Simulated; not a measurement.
## Gradients around a point defect in Sc2Te3 with Sb replacing Sc

Defect: Sb replacing Sc, neutral cell, 20 atoms; a cell of Sc2Te3 (space group Fddd) built from a refined structure from the COD, with the ions relaxed around the defect (PBE).

Space group C2 (No. 5); a = 8.2223, b = 24.6085, c = 7.1212 Å, β = 125.26°.

```
site  Wyckoff  site symmetry       x       y       z
 Sc1       2b              2  0.5000  0.3303  0.5000
 Sc2       2b              2  0.5000  0.1700  0.5000
 Sc3       2a              2  0.0000  0.4158  0.0000
 Sc4       2a              2  0.0000  0.5822  0.0000
  Sb       2b              2  0.5000  0.0081  0.5000
 Sc6       2b              2  0.5000  0.4955  0.5000
 Sc7       2a              2  0.0000  0.7486  0.0000
 Sc8       2a              2  0.0000  0.2508  0.0000
 Te9       4c              1  0.7413  0.7499  0.5002
Te11       4c              1  0.2565  0.4991  0.0081
Te13       4c              1  0.7484  0.4142  0.5005
Te15       4c              1  0.2636  0.5880  0.5027
Te17       4c              1  0.7492  0.3324  0.0039
Te19       4c              1  0.7475  0.6659  0.9997
```

One atom of each set is listed; the run and its k-mesh use a cell of 20 atoms with edges of 13.61, 12.97, 7.12 Å.

The numbers come from a DFT calculation (PBE, plane waves and PAW, scalar-relativistic, 420 eV cutoff, Γ-centred 3×3×3 k-points, Fermi–Dirac smearing 0.01 eV).

V_zz is the principal component of the electric field gradient with the largest magnitude, η = (V_xx − V_yy)/V_zz and C_Q = eQV_zz/h.

Moments used: Q(121Sb) = -543.0 mb; Q(45Sc) = -220.0 mb. A dash for C_Q marks nuclei without such a moment.

**Question.** List the sites by distance from the defect with their parameters.

**Answer.** The run is not spin-polarised.

```
site  atoms alike  distance (Å)  to the next image (Å)  V_zz (10²¹ V/m²)     η  C_Q (MHz)
  Sb            1          0.00                   7.12              8.04  0.04       -106
Te15            2          2.92                   6.38              29.6  0.35          –
Te11            2          2.96                   5.00              22.1  0.12          –
Te13            2          3.10                   6.57             16.08  0.16          –
 Sc2            1          3.98                   8.16             -1.02  0.91       5.40
 Sc4            1          4.00                   4.00             -0.84  0.64       4.48
 Te9            2          6.32                   6.66              4.52  0.23          –
 Sc8            1          6.95                   6.95              1.20  0.02      -6.38
```

The nearest sites are listed, then the nearest (where missing) and the farthest of each element: 8 of 14 sites, with |V_zz| up to 4.17 on the others.

In the pure host the sites of Sc and Te aren't cubic and carry a gradient already, which isn't given here, so their values aren't the defect's effect alone.

The impurity has 6 Te at 2.92–3.10 Å.

The defect repeats with the cell of 20 atoms, so it feels its images. Sc4, Te9 and Sc8 lie about as near to a second image as to the first, so V_zz and η there (zeros too) aren't those beside a lone defect. The relaxation keeps the site symmetry 2 of the start, so the impurity can move only along its axis; a start off the site could end lower. The gap on the mesh is only 0.14 eV, so the electronic state itself may be unsound. Without spin–orbit coupling the gradients at and beside Te can be off by some per cent, at some sites by far more. With these PAW files V_zz is typically within 2 to 3 % of all-electron values, but misses above 10 % occur on Sb. With a gap of 0.1 eV on this mesh, small gradients can still move by 0.1 × 10²¹ V/m² or more as the k-mesh gets denser. Where η is near 1 the sign of V_zz means little.

Run time: the run behind this (20 atoms in its input) took 14 min of wall time on one thread of Arm Neoverse V2. Launch command: `dft run input.yaml --threads 1 --pin off --max-ram 3072MiB --backend cpu --events-out ev --progress --plain --runs-dir out`. The machine was shared, so the time is rough. The program was a development build.
